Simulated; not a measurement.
Crystal: Nb.

```
Nb
1.0
    -1.66395    1.66395    1.66395
     1.66395   -1.66395    1.66395
     1.66395    1.66395   -1.66395
Nb
1
Direct
  0.00000 0.00000 0.00000
```

Base run:

- Program: an electronic-structure code
- Functional: LDA
- Potentials or basis: all-electron LAPW, scalar-relativistic
- Cutoff: 216 eV (chosen from the basis error)
- Basis error allowed: 0.001 eV/atom
- k mesh: 11 × 11 × 11
- Occupations: fermi-dirac, width 0.05 eV
- Spin: no spin polarisation

Its results: pressure -11.6 GPa.

After a change of settings the same cell gave: pressure -3.2 GPa. Which change was it?
A. functional from LDA to PBEsol
B. functional from LDA to r2SCAN
C. functional from LDA to PBE

B.

Run times: 4 timed runs behind this took 15 to 18 s of wall time each, on one thread of Intel Xeon at 2.5 GHz (Skylake/Cascade Lake). The hosts were shared, so the times are rough. The program was a development build.
